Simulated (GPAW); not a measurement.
Crystal: Ta3Ru.

```
Ta Ru
1.0
     0.00000    3.21829    3.21829
     3.21829    0.00000    3.21829
     3.21829    3.21829    0.00000
Ta Ru
3 1
Direct
  0.50000 0.50000 0.50000
  0.75000 0.75000 0.75000
  0.25000 0.25000 0.25000
  0.00000 0.00000 0.00000
```

The cell comes from a database or a generator and needn't be the stable form of this composition.

```yaml
Program: GPAW 26.7.0
Task: relaxation of cell and atoms
Functional: PBEsol
Dispersion: D3
Potentials_or_basis: PAW data sets generated in the run's folder for this functional
Cutoff: 600 eV
Basis: pw
k_mesh: 7 × 7 × 7
Occupations: fermi-dirac, width 0.05 eV
Spin: no spin polarisation
```

At the start: pressure -10.1 GPa; volume 16.67 Å³/atom.

Problem. How do energy, volume and symmetry change on relaxing?

Solution. Over 4 steps the energy falls by 23.1 meV/atom and the volume is 15.96 Å³/atom (-4.3 %); space group Fm-3m (No. 225, to 0.05 Å).

The path:
```csv
step,energy change (eV),largest force (eV/Å),pressure (GPa),volume (Å³)
1,0.0000,0.0000,-10.11,66.67
2,-0.0414,0.0000,-7.68,65.92
3,-0.0924,0.0000,0.42,63.72
4,-0.0926,0.0000,-0.01,63.82
```

Final structure:
```xyz
4
Lattice="0.0000 3.1719 3.1719 3.1719 0.0000 3.1719 3.1719 3.1719 0.0000" Properties=species:S:1:pos:R:3 pbc="T T T"
Ta    3.1719    3.1719    3.1719
Ta    4.7579    4.7579    4.7579
Ta    1.5860    1.5860    1.5860
Ru    0.0000    0.0000    0.0000
```

Caveat: the real-space grid changes only in steps as the cell moves; pairwise dispersion overbinds metals, which lowers pressure and volume.

The PBEsol+D3 cell relaxation behind this (4 atoms in its input) took 2.8 min of wall time on one thread of Arm Neoverse V2. The host was shared, so the time is rough.
